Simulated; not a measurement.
# SnSeS: from a guess to a relaxed structure, part 2 of 2

Aim: relax a trial structure of SnSeS and see where it ends.

DFT PBE, scalar-relativistic, plane waves, PAW.

## Step 4: Relaxation repeated from the relaxed cell

File input.yaml:

```yaml
crystal:
  lattice:
    - [3.7880743934, 0.0, 0.0]
    - [-1.8940371967, 3.2805686561, 0.0]
    - [0.0, 0.0, 6.9102138761]
  atoms:
    - { symbol: Sn, position: [0.3333333333, 0.6666666667, 0.0072532422] }
    - { symbol: Se, position: [0.0, 0.0, 0.7740859178] }
    - { symbol: S, position: [0.6666666667, 0.3333333333, 0.21866185] }
basis:
  ecutwfc: 420
kpoints:
  mp_grid: { grid: [12, 12, 4] }
hamiltonian:
  xc: pbe
scf:
  occupations: { method: gaussian, width: 0.02 }
output:
  forces: true
  stress: true
  eigenvalues: true
relax:
  adjacent_minimum: "off"
  f_tol: 0.01
  max_steps: 80
  cell: { stress_tol: 0.05 }
```

The run is started by

```console
$ dft run input.yaml --threads 1 --pin off --max-ram 2560MiB --backend cpu --events-out ev --progress --plain --runs-dir out
```

The program printed, shortened:

```text
Warning: RAYON_NUM_THREADS=1 ignored (pool sized by the plan → 1); use --threads N
[...]
Pseudopotentials: kind: paw
Pseudopotential: Sn, paw, valence charge 14, recommended cutoff 420 eV (normal), Sn.paw
Pseudopotential: Se, paw, valence charge 16, recommended cutoff 420 eV (normal), Se.paw
Pseudopotential: S, paw, valence charge 6, recommended cutoff 420 eV (normal), S.paw
Functional definition: PBE
[...]
Crystal: 3 atoms, lattice volume = 85.873 Å³
Basis set: ecut = 420 eV, 1691 PW (Γ), exchange–correlation on 54×54×96 points (8 copies of the dense FFT grid, shifted against one another)
Bands: 22, of which v1, the nominal top of the filled ones, is band 18 counted from 1 (17 counted from 0)
Symmetry: 6 space group operations
Space group: P3m1 (ITA 156), of the structure as read, at distance tolerance 4.4e-5 Å
k-points: 69 of 576 (time reversal used)
[...]
  atom   2  Se     0.00000000    -0.00000000    -0.00053361
  atom   3  S      0.00000000     0.00000000     0.00043272
[...]
--- Stress (GPa, compression-positive) ---
       -0.006195       0.000000       0.000000
        0.000000      -0.006195       0.000000
        0.000000       0.000000       0.034023
  P = ⅓ Tr σ = 0.0072 GPa (0.072 kbar)
--- Band table (eV; the first three rows and the last of 69) ---
[... band rows left out ...]
[...]
--- Relaxed structure (1 steps of the walk, 1 accepted, 1 SCFs on fresh bases) ---
  F+E_penalty+E_count = -12396.40190817 eV   max|allowed force component| = 5.336e-4 eV/Å   (the final SCF, on the basis selected at the relaxed cell)
  cell:  # Å, volume = 85.8735 Å³
    - [3.7880743933943837, 0.0, 0.0]
    - [-1.8940371966971918, 3.2805686561048635, 0.0]
    - [0.0, 0.0, 6.9102138761]
  atoms:
    - { symbol: Sn, position: [0.33333333333333326, 0.6666666666666665, 0.0072532422] }
    - { symbol: Se, position: [0.0, 0.0, 0.7740859177999999] }
    - { symbol: S, position: [0.6666666666666665, 0.33333333333333326, 0.21866184999999996] }
```

Run time: 13 s. Hardware: 1 thread of Intel Xeon 6975P-C (Granite Rapids), shared host; peak memory 0.44 GiB.

The steps of the relaxation:

```
step  E - E(step 1) (eV/cell)  largest force component (eV/Å)  pressure (GPa)  volume (Å³)
   1                   0.0000                          0.0006            0.01        85.87
   2                   0.0000                          0.0005            0.01        85.87
```

Step 1 is the start. Step 2 repeats the geometry before it on a plane-wave basis chosen anew for that cell, so its energy need not be comparable with the rows above.

|  | before | after | change |
| --- | --- | --- | --- |
| a (Å) | 3.788 | 3.788 | 0.0 % |
| b (Å) | 3.788 | 3.788 | 0.0 % |
| c (Å) | 6.910 | 6.910 | 0.0 % |
| volume (Å³/atom) | 28.62 | 28.62 | 0.0 % |
| shortest distance (Å) | 2.630 | 2.630 | 0.0 % |
| space group (0.01 Å) | P3m1 | P3m1 | same |

Forces and stress were held to the start's 6 operations: a distortion of lower symmetry was not tested.

## Step 5: Changing settings: n_extra_bands 4

input.yaml: that of step 4 with these lines changed.

```diff
@@ -17,10 +17,6 @@
   occupations: { method: gaussian, width: 0.02 }
+  n_extra_bands: 4
 output:
   forces: true
+  eigenvalues: true
   stress: true
-  eigenvalues: true
-relax:
-  adjacent_minimum: "off"
-  f_tol: 0.01
-  max_steps: 80
-  cell: { stress_tol: 0.05 }
```

The run is started by

```console
$ dft run input.yaml --threads 1 --pin off --max-ram 2560MiB --backend cpu --events-out ev --progress --plain --runs-dir out
```

The program printed, shortened:

```text
Warning: RAYON_NUM_THREADS=1 ignored (pool sized by the plan → 1); use --threads N
scf.n_extra_bands = 4 over 18 filled bands (N_el = 36.0): the run solves 22 bands
[...]
[... 5 set-up lines as earlier in the session ...]
[...]
Crystal: 3 atoms, lattice volume = 85.873 Å³
Basis set: ecut = 420 eV, 1691 PW (Γ), exchange–correlation on 54×54×96 points (8 copies of the dense FFT grid, shifted against one another)
Bands: 22, of which v1, the nominal top of the filled ones, is band 18 counted from 1 (17 counted from 0)
[... 2 set-up lines as earlier in the session ...]
k-points: 69 of 576 (time reversal used)
[...]
SCF iter   1: F=—  HF=-12396.403330 eV  |F-HF|=—  |Δ(HF+E_count)|=         —  Δρ=1.62e-3  dr2=5.82e-3  ethr=1.77e-3  ⟨swp⟩=6.4  Hψ=7651  notcnv=0
[...]
SCF iter   7: F=-12396.401908 eV  HF=-12396.401908 eV  |F-HF|=5.95e-9  |Δ(HF+E_count)|=   3.27e-7  Δρ=2.78e-6  dr2=1.38e-8  ethr=2.78e-10  ⟨swp⟩=6.0  Hψ=6404  notcnv=0
[...]
SCF converged after 7 iterations
Free energy (F): -12396.401908 eV
[...]
E sigma→0 (E₀):  -12396.401908 eV
Fermi energy:    5.721108 eV
[...]
--- Forces (eV/Å), atoms counted from 1 ---
  atom   1  Sn    -0.00000000    -0.00000000     0.00010617
  atom   2  Se     0.00000000    -0.00000000    -0.00055438
  atom   3  S      0.00000000     0.00000000     0.00043926
[...]
--- Stress (GPa, compression-positive) ---
       -0.006152       0.000000       0.000000
        0.000000      -0.006152       0.000000
        0.000000       0.000000       0.033994
  P = ⅓ Tr σ = 0.0072 GPa (0.072 kbar)
--- Band table (eV; the first three rows and the last of 69) ---
[... band rows left out ...]
[...]
```

It took 6.3 s on 1 thread of Intel Xeon 6975P-C (Granite Rapids), shared host; peak memory 0.42 GiB.

```csv
run,ending,energy change,pressure (GPa),gap (eV),force (eV/Å),cycles,time
step 4,converged,0,0.0,0.92,0.00,-,13 s
variant,converged,0.0 meV/atom,0.0,0.92,0.00,7,6.3 s
```

The changed keys (n_extra_bands) make no visible difference here (energy 0.0 meV/atom).

## Step 6: Results

What follows sums up all 2 parts. Changes of volume or cell count from the first structure of part 1.

| quantity | value |
| --- | --- |
| symmetry at the end (tolerance 0.02 Å) | space group P3m1 (No. 156) |
| conventional cell | a = 3.788 Å, b = 3.788 Å, c = 6.910 Å, α = 90.00°, β = 90.00°, γ = 120.00° |
| volume | 28.62 Å³/atom |
| energy over the elements, grey Sn | -0.35 eV/atom |
| gap on the mesh | 0.92 eV |

In words: The space group P3m1 (No. 156) is kept, and the volume per atom grows by 10.2 % from the first guess. It lies below the elements, which doesn't yet make it stable: competing phases were not computed in this session. No finished test with a distortion of lower symmetry is shown, so the end may be a saddle point. Layers here are held mostly by dispersion, which this level lacks, so their spacing and the stiffness across them are unreliable there.
